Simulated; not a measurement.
# TePb: other elements on the same sites, part 2 of 4

Aim: put other elements on the sites of TePb (Te → S; Pb → Mg), relax each crystal within the symmetry of the start, and see how size, gap and stability follow.

DFT r2SCAN, scalar-relativistic, plane waves, PAW.

**7. Relaxing cell and atoms (PbS)**

Input file input.yaml:

```yaml
crystal:
  lattice:
    - [0.0, 3.0056809605, 3.0056809605]
    - [3.0056809605, 0.0, 3.0056809605]
    - [3.0056809605, 3.0056809605, 0.0]
  atoms:
    - { symbol: S, position: [0.0, 0.0, 0.0] }
    - { symbol: Pb, position: [0.5, 0.5, 0.5] }
basis:
  ecutwfc: 500
kpoints:
  mp_grid: { grid: [8, 8, 8] }
hamiltonian:
  xc: r2scan
scf:
  occupations: { method: gaussian, width: 0.02 }
output:
  forces: true
  stress: true
  eigenvalues: true
relax:
  adjacent_minimum: "off"
  f_tol: 0.01
  max_steps: 60
  cell: { stress_tol: 0.1 }
```

The program printed:

```text
Warning: RAYON_NUM_THREADS=1 ignored (pool sized by the plan → 1); use --threads N
Engine: dft, aarch64-unknown-linux-gnu
Pseudopotentials: kind: paw
Pseudopotential: S, paw, valence charge 6, recommended cutoff 500 eV (meta_gga), S.paw
Pseudopotential: Pb, paw, valence charge 14, recommended cutoff 500 eV (meta_gga), Pb.paw
Functional definition: r2SCAN
  parameter k0 = 0.174
  parameter k1 = 0.065
  parameter a1 = 4.9479
  exchange = r2scan_x(k0 = k0, k1 = k1, a1 = a1)
  correlation = r2scan_c
Crystal: 2 atoms, lattice volume = 54.307 Å³
Basis set: ecut = 500 eV, 1411 PW (Γ), exchange–correlation on 128×128×128 points (64 copies of the dense FFT grid, shifted against one another)
Bands: 14, of which v1, the nominal top of the filled ones, is band 10 counted from 1 (9 counted from 0)
Symmetry: 48 space group operations
Space group: Fm-3m (ITA 225), of the structure as read, at distance tolerance 3.8e-5 Å
k-points: 29 of 512
Non-local potential: S, projectors of the file, l = 0: 2, l = 1: 2, l = 2: 2
Non-local potential: Pb, projectors of the file, l = 0: 2, l = 1: 2, l = 2: 2, l = 3: 2
PAW form: soft (Blöchl's): semilocal exchange-correlation on the pseudo side does not see the compensation charge
PAW frozen core: S, regenerated for the run's functional (the file was generated under x = pbe(κ = 0.804, μ = 0.2195149727645171), c = pbe(β = 0.06672455060314922))
PAW frozen core: Pb, regenerated for the run's functional (the file was generated under x = pbe(κ = 0.804, μ = 0.2195149727645171), c = pbe(β = 0.06672455060314922))
PAW one-centre angular grid: S, 302 points (default); XC on 160 Gauss nodes
PAW one-centre angular grid: Pb, 590 points (default); XC on 160 Gauss nodes
Initial density: superposition of atomic densities (neutral atoms: chi_scale 0, normalization atom), corrected by the library's trained network
Initial wavefunctions: pseudopotential atomic-orbital guess
Functional: x = r2scan, c = r2scan; τ floored in thin density (d = 2e-4 eV/Å³)
SCF iter   1: F=—  HF=-12827.995592 eV  |F-HF|=—  |Δ(HF+E_count)|=         —  Δρ=6.07e-3  dr2=1.41e-2  dr2_τ=3.00e-3  ethr=1.77e-3  ⟨swp⟩=6.3  Hψ=2515  notcnv=0
preconditioner: auto → none  [insulator: Δε(μ)=0.751 eV  Ē_g=16.157 eV  σ=0.020 eV  W_gap=1.00  n_scr=14 (ndim 8)  ℏωp=22.5 eV  f_vac=0.002  D(μ)=0.00/eV (n_scr^D=0)  ε∞_Penn≈2.9]
SCF iter   2: F=—  HF=-12827.999107 eV  |F-HF|=—  |Δ(HF+E_count)|=   3.51e-3  Δρ=2.05e-3  dr2=1.77e-3  dr2_τ=1.01e-4  ethr=7.05e-5  ⟨swp⟩=2.1  Hψ=1046  notcnv=0
SCF iter   3: F=—  HF=-12827.999206 eV  |F-HF|=—  |Δ(HF+E_count)|=   9.89e-5  Δρ=6.97e-4  dr2=1.90e-4  dr2_τ=8.84e-6  ethr=8.83e-6  ⟨swp⟩=2.2  Hψ=584  notcnv=0
SCF iter   4: F=—  HF=-12827.999211 eV  |F-HF|=—  |Δ(HF+E_count)|=   5.41e-6  Δρ=2.64e-4  dr2=6.75e-5  dr2_τ=5.48e-6  ethr=9.51e-7  ⟨swp⟩=3.0  Hψ=696  notcnv=0
SCF iter   5: F=—  HF=-12827.999199 eV  |F-HF|=—  |Δ(HF+E_count)|=   1.23e-5  Δρ=5.80e-5  dr2=6.98e-7  dr2_τ=3.51e-8  ethr=3.38e-7  ⟨swp⟩=2.1  Hψ=511  notcnv=0
SCF iter   6: F=-12827.999199 eV  HF=-12827.999199 eV  |F-HF|=4.07e-8  |Δ(HF+E_count)|=   5.68e-7  Δρ=8.02e-6  dr2=6.77e-8  dr2_τ=3.71e-9  ethr=5.00e-10  ⟨swp⟩=7.0  Hψ=2219  notcnv=0
SCF 1 converged in 6 iterations: F = -12827.999199 eV  dr2 = 6.77e-8
relax step   1: F+E_penalty+E_count = -12827.99919932 eV  Δ(F+E_penalty+E_count) = +0.000e0 eV  max|allowed force component| = 9.299e-29 eV/Å  Δτ_max = 0.0000 Å  P = -1.030 GPa  Ω = 54.307 Å³  (6 SCF iters, dr2 threshold 1.00e-7 eV, accepted)
Crystal: 2 atoms, lattice volume = 52.767 Å³
Basis set: ecut = 500 eV, 1363 PW (Γ), exchange–correlation on 128×128×128 points (64 copies of the dense FFT grid, shifted against one another)
Initial density: handed on by an earlier stage of this run
Initial wavefunctions: those handed on with the density
iter 1 solved again at ethr=4.61e-6 eV; its pass at ethr=3.10e-3 eV (dr2=9.21e-4 eV) is discarded
SCF iter   1: F=—  HF=-12827.984842 eV  |F-HF|=—  |Δ(HF+E_count)|=         —  Δρ=8.80e-4  dr2=7.58e-4  dr2_τ=5.04e-3  ethr=4.61e-6  ⟨swp⟩=2.5  Hψ=3009  notcnv=0
preconditioner: auto → none  [insulator: Δε(μ)=0.632 eV  Ē_g=16.212 eV  σ=0.020 eV  W_gap=1.00  n_scr=14 (ndim 8)  ℏωp=22.9 eV  f_vac=0.000  D(μ)=0.00/eV (n_scr^D=0)  ε∞_Penn≈3.0]
SCF iter   2: F=—  HF=-12828.001689 eV  |F-HF|=—  |Δ(HF+E_count)|=   1.68e-2  Δρ=7.54e-4  dr2=6.22e-4  dr2_τ=3.58e-5  ethr=3.79e-6  ⟨swp⟩=2.4  Hψ=838  notcnv=0
SCF iter   3: F=—  HF=-12828.001551 eV  |F-HF|=—  |Δ(HF+E_count)|=   1.38e-4  Δρ=2.86e-4  dr2=7.35e-5  dr2_τ=1.21e-6  ethr=3.11e-6  ⟨swp⟩=2.0  Hψ=463  notcnv=0
SCF iter   4: F=—  HF=-12828.001558 eV  |F-HF|=—  |Δ(HF+E_count)|=   7.07e-6  Δρ=1.21e-4  dr2=1.39e-5  dr2_τ=4.40e-7  ethr=3.68e-7  ⟨swp⟩=2.0  Hψ=551  notcnv=0
SCF iter   5: F=—  HF=-12828.001556 eV  |F-HF|=—  |Δ(HF+E_count)|=   2.17e-6  Δρ=4.42e-5  dr2=2.12e-6  dr2_τ=3.51e-8  ethr=6.97e-8  ⟨swp⟩=1.8  Hψ=456  notcnv=0
SCF iter   6: F=—  HF=-12828.001555 eV  |F-HF|=—  |Δ(HF+E_count)|=   3.33e-7  Δρ=1.89e-5  dr2=3.62e-7  dr2_τ=7.74e-9  ethr=1.06e-8  ⟨swp⟩=1.8  Hψ=443  notcnv=0
SCF iter   7: F=-12828.001555 eV  HF=-12828.001555 eV  |F-HF|=1.03e-8  |Δ(HF+E_count)|=   2.83e-8  Δρ=4.07e-6  dr2=1.62e-8  dr2_τ=7.32e-10  ethr=1.00e-9  ⟨swp⟩=5.9  Hψ=1824  notcnv=0
SCF 2 converged in 7 iterations: F = -12828.001555 eV  dr2 = 1.62e-8
relax step   2: F+E_penalty+E_count = -12828.00155520 eV  Δ(F+E_penalty+E_count) = -2.356e-3 eV  max|allowed force component| = 5.088e-29 eV/Å  Δτ_max = 0.0000 Å  P = +0.608 GPa  Ω = 52.767 Å³  energy of the carried Pulay correction = +1.200e-4 eV  (7 SCF iters, dr2 threshold 2.00e-7 eV, accepted)
Crystal: 2 atoms, lattice volume = 53.328 Å³
iter 1 solved again at ethr=1.03e-6 eV; its pass at ethr=3.10e-3 eV (dr2=2.05e-4 eV) is discarded
SCF iter   1: F=—  HF=-12828.000286 eV  |F-HF|=—  |Δ(HF+E_count)|=         —  Δρ=3.47e-4  dr2=1.14e-4  dr2_τ=6.96e-4  ethr=1.03e-6  ⟨swp⟩=2.3  Hψ=2908  notcnv=0
preconditioner: auto → none  [insulator: Δε(μ)=0.700 eV  Ē_g=16.154 eV  σ=0.020 eV  W_gap=1.00  n_scr=14 (ndim 8)  ℏωp=22.7 eV  f_vac=0.001  D(μ)=0.00/eV (n_scr^D=0)  ε∞_Penn≈3.0]
SCF iter   2: F=—  HF=-12828.002555 eV  |F-HF|=—  |Δ(HF+E_count)|=   2.27e-3  Δρ=2.94e-4  dr2=9.71e-5  dr2_τ=5.59e-6  ethr=5.72e-7  ⟨swp⟩=2.1  Hψ=814  notcnv=0
SCF iter   3: F=—  HF=-12828.002533 eV  |F-HF|=—  |Δ(HF+E_count)|=   2.25e-5  Δρ=1.10e-4  dr2=1.18e-5  dr2_τ=1.62e-7  ethr=4.85e-7  ⟨swp⟩=1.9  Hψ=454  notcnv=0
SCF iter   4: F=—  HF=-12828.002533 eV  |F-HF|=—  |Δ(HF+E_count)|=   2.53e-7  Δρ=5.33e-5  dr2=2.51e-6  dr2_τ=7.62e-8  ethr=5.88e-8  ⟨swp⟩=2.0  Hψ=551  notcnv=0
SCF iter   5: F=—  HF=-12828.002533 eV  |F-HF|=—  |Δ(HF+E_count)|=   4.04e-7  Δρ=2.32e-5  dr2=5.64e-7  dr2_τ=9.63e-9  ethr=1.25e-8  ⟨swp⟩=1.0  Hψ=409  notcnv=0
SCF iter   6: F=-12828.002532 eV  HF=-12828.002532 eV  |F-HF|=5.12e-8  |Δ(HF+E_count)|=   9.01e-8  Δρ=9.54e-6  dr2=9.07e-8  dr2_τ=1.74e-9  ethr=1.00e-9  ⟨swp⟩=4.9  Hψ=1376  notcnv=0
SCF 3 converged in 6 iterations: F = -12828.002532 eV  dr2 = 9.07e-8
relax step   3: F+E_penalty+E_count = -12828.00253241 eV  Δ(F+E_penalty+E_count) = -9.772e-4 eV  max|allowed force component| = 5.506e-29 eV/Å  Δτ_max = 0.0000 Å  P = -0.018 GPa  Ω = 53.328 Å³  energy of the carried Pulay correction = +7.590e-5 eV  (6 SCF iters, dr2 threshold 2.00e-7 eV, accepted)
Initial wavefunctions: pseudopotential atomic-orbital guess (no wavefunctions were taken with the density)
iter 1 solved again at ethr=1.78e-7 eV; its pass at ethr=3.10e-3 eV (dr2=3.56e-5 eV) is discarded
SCF iter   1: F=—  HF=-12828.002464 eV  |F-HF|=—  |Δ(HF+E_count)|=         —  Δρ=1.34e-5  dr2=9.82e-8  dr2_τ=4.35e-8  ethr=1.78e-7  ⟨swp⟩=3.5  Hψ=3781  notcnv=0
preconditioner: auto → none  [insulator: Δε(μ)=0.693 eV  Ē_g=16.161 eV  σ=0.020 eV  W_gap=1.00  n_scr=14 (ndim 8)  ℏωp=22.7 eV  f_vac=0.001  D(μ)=0.00/eV (n_scr^D=0)  ε∞_Penn≈3.0]
SCF iter   2: F=—  HF=-12828.002465 eV  |F-HF|=—  |Δ(HF+E_count)|=   8.46e-7  Δρ=6.42e-6  dr2=9.76e-9  dr2_τ=4.12e-9  ethr=4.91e-10  ⟨swp⟩=2.0  Hψ=610  notcnv=0
SCF iter   3: F=—  HF=-12828.002465 eV  |F-HF|=—  |Δ(HF+E_count)|=   6.79e-9  Δρ=3.42e-6  dr2=1.51e-9  dr2_τ=1.09e-9  ethr=4.88e-11  ⟨swp⟩=2.3  Hψ=589  notcnv=0
SCF iter   4: F=—  HF=-12828.002465 eV  |F-HF|=—  |Δ(HF+E_count)|=   5.44e-9  Δρ=9.24e-7  dr2=1.10e-10  dr2_τ=6.41e-11  ethr=7.53e-12  ⟨swp⟩=2.8  Hψ=682  notcnv=0
SCF iter   5: F=-12828.002465 eV  HF=-12828.002465 eV  |F-HF|=0.00e0  |Δ(HF+E_count)|=  4.80e-10  Δρ=1.26e-7  dr2=3.09e-12  dr2_τ=7.31e-13  ethr=1.00e-12  ⟨swp⟩=4.9  Hψ=1423  notcnv=0
SCF 4 converged in 5 iterations: F = -12828.002465 eV  dr2 = 3.09e-12
relax step   4: F+E_penalty+E_count = -12828.00246504 eV  Δ(F+E_penalty+E_count) = +6.737e-5 eV  max|allowed force component| = 2.104e-29 eV/Å  Δτ_max = 0.0000 Å  P = -0.019 GPa  Ω = 53.328 Å³  stress off target by 1.94e-2 GPa  SCF on the basis re-selected at this cell (its energy is not comparable with the rows above)  (5 SCF iters)
basis re-selected at this cell: Δ(F+E_penalty+E_count) = +6.737e-5 eV, ΔP = -0.002 GPa vs the last step (what re-selecting the basis moved, of the pressure what is left beyond the Pulay correction that the steps carried, after the strain that the cell walked since its last selection, with what the two solves' SCF thresholds leave and, on support functions, any second-order correction that the steps lacked; it is no measure of the basis error at this ecutwfc). This SCF's stress stands 1.94e-2 GPa from its target on what of the cell is left free (relax.cell.stress_tol is 1.00e-1 GPa) and its largest allowed force component is 2.10e-29 eV/Å (relax.f_tol is 1.00e-2 eV/Å): within both
SCF converged after 5 iterations
Free energy (F): -12828.002465 eV
Harris-Foulkes:  -12828.002465 eV  (|F-HF|=0.00e0)
Internal energy: -12828.002465 eV  (E = F + TS)
E sigma→0 (E₀):  -12828.002465 eV
Fermi energy:    8.318551 eV
--- Per-component energies (eV) ---
  E_band       = -72.130430
  E_kinetic    = 392.365439
  E_local      = -1239.115704  (includes V_loc(G=0)·N_el)
  E_nonlocal   = 379.072700
  E_hartree    = 481.965256
  E_xc         = -300.605070
  E_vxc        = -239.977356  (∫ρ·V_xc dr)
  E_paw        = -11040.203715  (= ΣΔE_a)
  E_vpaw       = -343.303429  (= ΣTr[D̂ρ^β])
  E_aug_tail   = 0.000020  (compensation charges beyond the density's cutoff)
  E_vtau       = 14.897376  (kinetic-family band-sum trace: ∫τ·v_τ [+ j·A + Jᵃ·Aᵃ] dr)
  E_ewald      = -1502.337127
  E_core_change = 0.855736  (= ΣΔE_core)
  E_smearing   = -0.000000  (= −TS)
  E_closure    = -0.000000  (closes the sum)
  Σ components = -12828.002465   (vs F -12828.002465, Δ=0.00e0)
--- Forces (eV/Å), atoms counted from 1 ---
  atom   1  S     -0.00000000     0.00000000     0.00000000
  atom   2  Pb     0.00000000    -0.00000000    -0.00000000
  max |Σ_I F_I| component: 4.21e-29 eV/Å
--- Stress (GPa, compression-positive) ---
       -0.019446      -0.000000      -0.000000
       -0.000000      -0.019446      -0.000000
       -0.000000      -0.000000      -0.019446
  P = ⅓ Tr σ = -0.0194 GPa (-0.194 kbar)
--- Band table (eV; the first three rows and the last of 29) ---
  k-point 0: bands = ["-9.4817", "-9.4817", "-9.4817", "-9.4602", "-9.4602", "-6.0279", "1.8530", "5.7624", "5.7624", "5.7624", "13.4769", "13.4769", "13.4769", "15.1419"]
  k-point 1: bands = ["-9.4810", "-9.4785", "-9.4785", "-9.4617", "-9.4617", "-5.8969", "1.3843", "5.8047", "5.8047", "6.1235", "12.2626", "12.6959", "12.6959", "15.0700"]
  k-point 2: bands = ["-9.4816", "-9.4816", "-9.4796", "-9.4545", "-9.4545", "-5.5355", "0.3932", "5.9233", "5.9233", "6.8264", "10.6136", "11.4753", "11.4753", "15.2515"]
  k-point 28: bands = ["-9.5693", "-9.4664", "-9.4664", "-9.4602", "-9.4262", "-4.3740", "-0.0757", "3.5520", "3.5520", "6.9185", "10.4635", "12.9818", "12.9818", "16.5486"]
--- Relaxed structure (3 steps of the walk, 3 accepted, 1 SCFs on fresh bases) ---
  F+E_penalty+E_count = -12828.00246504 eV   max|allowed force component| = 2.104e-29 eV/Å   (the final SCF, on the basis selected at the relaxed cell)
  cell:  # Å, volume = 53.3280 Å³
    - [4.331066227961251e-34, 2.987503052777795, 2.987503052777795]
    - [2.987503052777795, 2.29370115896956e-34, 2.987503052777795]
    - [2.987503052777795, 2.987503052777795, -1.5278278657021322e-34]
  atoms:
    - { symbol: S, position: [-1.0011926006735456e-36, -8.677002540677842e-36, -6.674617340365167e-37] }
    - { symbol: Pb, position: [0.5, 0.5, 0.5] }
```

It took 30 s on 1 thread of an Arm CPU, shared host; peak memory 0.47 GiB.

Step by step:

```
step  energy from step 1 (eV/cell)  largest force component (eV/Å)  pressure (GPa)  volume (Å³)
   1                        0.0000                          0.0000           -1.03        54.31
   2                       -0.0024                          0.0000            0.61        52.77
   3                       -0.0033                          0.0000           -0.02        53.33
   4                       -0.0033                          0.0000           -0.02        53.33
```

Step 1 is the start. Step 4 repeats the geometry before it on a plane-wave basis chosen anew for that cell, so its energy need not be comparable with the rows above.

Lengths and angles in the start's conventional setting:

|  | before | after | change |
| --- | --- | --- | --- |
| a (Å) | 6.011 | 5.975 | -0.6 % |
| b (Å) | 6.011 | 5.975 | -0.6 % |
| c (Å) | 6.011 | 5.975 | -0.6 % |
| volume (Å³/atom) | 27.15 | 26.66 | -1.8 % |
| shortest distance (Å) | 3.006 | 2.988 | -0.6 % |
| space group (0.01 Å) | Fm-3m | Fm-3m | same |

Forces and stress were held to the start's 48 operations: a distortion of lower symmetry was not tested.

**8. The gap over the whole zone (PbS)**

Input file input.yaml:

```yaml
crystal:
  lattice:
    - [0.0, 2.9875030528, 2.9875030528]
    - [2.9875030528, 0.0, 2.9875030528]
    - [2.9875030528, 2.9875030528, 0.0]
  atoms:
    - { symbol: S, position: [0.0, 0.0, 0.0] }
    - { symbol: Pb, position: [0.5, 0.5, 0.5] }
basis:
  ecutwfc: 500
kpoints:
  mp_grid: { grid: [8, 8, 8] }
  band_path: { path: [VBM, CBM], npoints: 2 }
hamiltonian:
  xc: r2scan
scf:
  occupations: { method: gaussian, width: 0.02 }
output:
  forces: true
  stress: true
  eigenvalues: true
checkpoint:
  read: start.run
  write: ck
  compress: false
  write_wavefunctions: false
  write_every: 100000
```

The program printed, shortened:

```text
[...]
SCF converged after 2 iterations
Free energy (F): -12828.002465 eV
[...]
E sigma→0 (E₀):  -12828.002465 eV
Fermi energy:    8.318554 eV
[...]
--- Forces (eV/Å), atoms counted from 1 ---
  atom   1  S     -0.00000000     0.00000000     0.00000000
  atom   2  Pb     0.00000000    -0.00000000    -0.00000000
[...]
--- Stress (GPa, compression-positive) ---
       -0.019476       0.000000       0.000000
        0.000000      -0.019476       0.000000
        0.000000       0.000000      -0.019476
  P = ⅓ Tr σ = -0.0195 GPa (-0.195 kbar)
--- Band table (eV; the first three rows and the last of 29) ---
  k-point 0: bands = ["-9.4817", "-9.4817", "-9.4817", "-9.4602", "-9.4602", "-6.0279", "1.8530", "5.7624", "5.7624", "5.7624", "13.4769", "13.4769", "13.4769", "15.1419"]
[...]
```

It took 12 s on 1 thread of an Arm CPU, shared host; peak memory 0.44 GiB.

bands.tsv puts the valence top at k = (0.000, 0.000, 0.500) and the conduction bottom at (0.000, 0.000, 0.500) (fractions of the reciprocal vectors), 0.693 eV apart.

**9. Swap Pb → Mg**

MgTe starts from the relaxed positions of TePb, with all lengths scaled by 0.988, a guess from tabulated radii.

**10. Probe: one point at the start (MgTe)**

Input file input.yaml:

```yaml
crystal:
  lattice:
    - [0.0, 3.2273524955, 3.2273524955]
    - [3.2273524955, 0.0, 3.2273524955]
    - [3.2273524955, 3.2273524955, 0.0]
  atoms:
    - { symbol: Te, position: [0.0, 0.0, 0.0] }
    - { symbol: Mg, position: [0.5, 0.5, 0.5] }
basis:
  ecutwfc: 500
kpoints:
  mp_grid: { grid: [6, 6, 6] }
hamiltonian:
  xc: r2scan
scf:
  occupations: { method: gaussian, width: 0.1 }
output:
  forces: true
  stress: true
  eigenvalues: true
```

The program printed, shortened:

```text
[...]
SCF converged after 6 iterations
Free energy (F): -8922.790889 eV
[...]
E sigma→0 (E₀):  -8922.790889 eV
Fermi energy:    5.100596 eV
[...]
--- Forces (eV/Å), atoms counted from 1 ---
  atom   1  Te    -0.00000000     0.00000000    -0.00000000
  atom   2  Mg     0.00000000     0.00000000     0.00000000
[...]
--- Stress (GPa, compression-positive) ---
       -7.331868      -0.000000      -0.000000
       -0.000000      -7.331868       0.000000
        0.000000       0.000000      -7.331868
  P = ⅓ Tr σ = -7.3319 GPa (-73.319 kbar)
--- Band table (eV; the first three rows and the last of 16) ---
  k-point 0: bands = ["-74.8473", "-39.9369", "-39.9369", "-39.9369", "-31.4391", "-31.4391", "-31.4315", "-31.4315", "-31.4315", "-5.9074", "4.6989", "4.6989", "4.6989", "6.3413", "11.3539", "11.3539", "11.3539"]
[...]
```

Run time: 7.2 s. Hardware: 1 thread of an Arm CPU, shared host; peak memory 0.5 GiB.

The probe gives pressure -7.3 GPa, largest force 0.00 eV/Å, gap on this mesh 0.80 eV. By this gap the next run takes a mesh of 8×8×8 and a smearing of 0.02 eV.

(Continued in part 3 of 4.)
